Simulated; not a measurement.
## MgSe (F-43m): G0W0 against its settings

MgSe (F-43m) from a database of computed structures, relaxed with r2SCAN; one-shot G0W0 without spin-orbit coupling. No spin polarisation and no zero-point or thermal motion.

```cif
data_structure
_symmetry_space_group_name_H-M 'F-43m'
_symmetry_Int_Tables_number 216
_cell_length_a 5.9471
_cell_length_b 5.9471
_cell_length_c 5.9471
_cell_angle_alpha 90.000
_cell_angle_beta 90.000
_cell_angle_gamma 90.000
_cell_volume 210.34
loop_
_atom_site_label
_atom_site_type_symbol
_atom_site_symmetry_multiplicity
_atom_site_Wyckoff_symbol
_atom_site_fract_x
_atom_site_fract_y
_atom_site_fract_z
_atom_site_occupancy
Mg1 Mg 4 a 0.00000 0.00000 0.00000 1
Se1 Se 4 d 0.25000 0.25000 0.75000 1
```

Gaps are read over the mesh points alone. G0W0 here is at a finite number of bands, screening cutoff and k mesh, not at the basis limit.
```tsv
start	potentials	frequency model	mesh	empty bands	screening cutoff (eV)	Kohn-Sham gap (eV)	G0W0 gap (eV)	rough cost
r2SCAN	PAW	contour deformation	4×4×4	85	80	3.33	4.34	21 core-seconds
r2SCAN	PAW	contour deformation	4×4×4	197	140	3.33	4.44	80 core-seconds
r2SCAN	PAW	contour deformation	4×4×4	363	210	3.33	4.49	5 core-minutes
HSE06	PAW	contour deformation	4×4×4	197	140	3.63	4.60	2 core-minutes
LDA	PAW	contour deformation	4×4×4	197	140	2.37	3.93	60 core-seconds
PBE	PAW	contour deformation	4×4×4	197	140	2.64	4.09	60 core-seconds
r2SCAN	PAW	Godby-Needs pole	4×4×4	197	140	3.33	4.44	80 core-seconds
r2SCAN	PAW	contour deformation	6×6×6	85	80	3.33	4.34	110 core-seconds
r2SCAN	norm-conserving	contour deformation	4×4×4	197	140	3.33	4.44	2.6 core-minutes
```

The quasiparticle gap on this mesh is 4.49 eV (direct at Γ), against 3.33 eV from r2SCAN: +1.16 eV. Renormalisation factors Z lie between 0.78 and 0.82.

Raising bands and cutoff together moves the gap by +0.10 eV (80 to 140 eV), then +0.05 eV (140 to 210 eV); the last step is still large, so the basis limit isn't reached. Starting from HSE06 (3.63 eV against r2SCAN's 3.33 eV) gives 4.60 eV, +0.16 eV from G0W0@r2SCAN at the same screening cutoff. Starting from LDA (2.37 eV against r2SCAN's 3.33 eV) gives 3.93 eV, -0.51 eV from G0W0@r2SCAN at the same screening cutoff. Starting from PBE (2.64 eV against r2SCAN's 3.33 eV) gives 4.09 eV, -0.35 eV from G0W0@r2SCAN at the same screening cutoff. The Godby-Needs plasmon pole differs from contour deformation by 0.00 eV. A 6×6×6 mesh in place of 4×4×4 changes the opening over r2SCAN by 0.00 eV (the gap on the mesh by 0.00 eV). Norm-conserving potentials (wave cutoff 1230 eV against 500 eV) shift the quasiparticle gap by 0.00 eV and the r2SCAN gap by 0.00 eV. r2SCAN runs take a wave cutoff of 500 eV.

Hardware used for the timed runs behind this: 2 threads of Arm Neoverse V1. The hosts were shared, and the program was a development build.
